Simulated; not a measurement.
Working through a scan of one input key of CdHg₃Te₄, space group P-43m

With the DFT code, driven from Python.

Interactive session:
```pycon
>>> import warnings
>>> import dft as az
>>> from ase import Atoms
>>> import pandas as pd
>>> XC = 'lda'
>>> warnings.simplefilter('ignore', az.DeckWarning)
>>> atoms = Atoms(
...     ['Cd', 'Hg', 'Hg', 'Hg', 'Te', 'Te', 'Te', 'Te'],
...     scaled_positions=[
...         (0.0, 0.0, 0.0),
...         (0.0, 0.5, 0.5),
...         (0.5, 0.0, 0.5),
...         (0.5, 0.5, 0.0),
...         (0.249834, 0.249834, 0.249834),
...         (0.750166, 0.750166, 0.249834),
...         (0.249834, 0.750166, 0.750166),
...         (0.750166, 0.249834, 0.750166),
...     ],
...     cell=[
...         (6.571031, 0.0, 0.0),
...         (0.0, 6.571031, 0.0),
...         (0.0, 0.0, 6.571031),
...     ],
...     pbc=True,
... )
>>> xtal = az.Crystal.from_ase(atoms)
>>> len(xtal.resolved().sites)
8
>>> calculation = (
...     xtal.calculation()
...     .basis(39 * az.Ry)
...     .occupations(az.OccupationsMethod.FIXED)
...     .functional(XC)
...     .accuracy('low')
...     .kpoints(4, shift=0.5)
...     .band_table()
... )
>>> typed = calculation.input()
>>> rows = []
>>> for value in [4, 6, 9]:
...     edited = typed.set(az.key.basis.ecutrho_ratio, value)
...     data = az.Session.from_dict(edited).plan().execute().report
...     rows.append((value, data['free_energy_ev'], data['n_iterations'], len(data['eigenvalues_ev'][0]) if 'eigenvalues_ev' in data else 0))
...
>>> print(pd.DataFrame(rows, columns=['density ratio', 'F eV', 'iterations', 'bands listed']).round(4).to_string(index=False))
 density ratio        F eV  iterations  bands listed
             4 -75995.2968           7            83
             6 -75995.2967           7            83
             9 -75995.2967           7            83
>>> print(edited.to_yaml())
crystal:
  lattice:
    - [6.571031, 0.0, 0.0]
    - [0.0, 6.571031, 0.0]
    - [0.0, 0.0, 6.571031]
  atoms:
    - { symbol: Cd, position: [0.0, 0.0, 0.0] }
    - { symbol: Hg, position: [0.0, 0.5, 0.5] }
    - { symbol: Hg, position: [0.5, 0.0, 0.5] }
    - { symbol: Hg, position: [0.5, 0.5, 0.0] }
    - { symbol: Te, position: [0.249834, 0.249834, 0.249834] }
    - { symbol: Te, position: [0.750166, 0.750166, 0.249834] }
    - { symbol: Te, position: [0.249834, 0.750166, 0.750166] }
    - { symbol: Te, position: [0.750166, 0.249834, 0.750166] }
accuracy: low
basis:
  ecutwfc: 530.622031796766
  ecutrho_ratio: 9
kpoints:
  mp_grid:
    grid: [4, 4, 4]
    shift: [0.5, 0.5, 0.5]
hamiltonian:
  xc: lda
scf:
  occupations:
    method: fixed
output:
  eigenvalues: true
```

These settings explore the input space; cutoff and mesh may be short of convergence. Spin-orbit coupling, which matters for elements this heavy, is left out. The structure comes from a database of computed cells and needn't be a stable or known phase. Timing: 68 s on 1 thread of Arm Neoverse N1, on a shared host, peak memory 0.9 GiB.
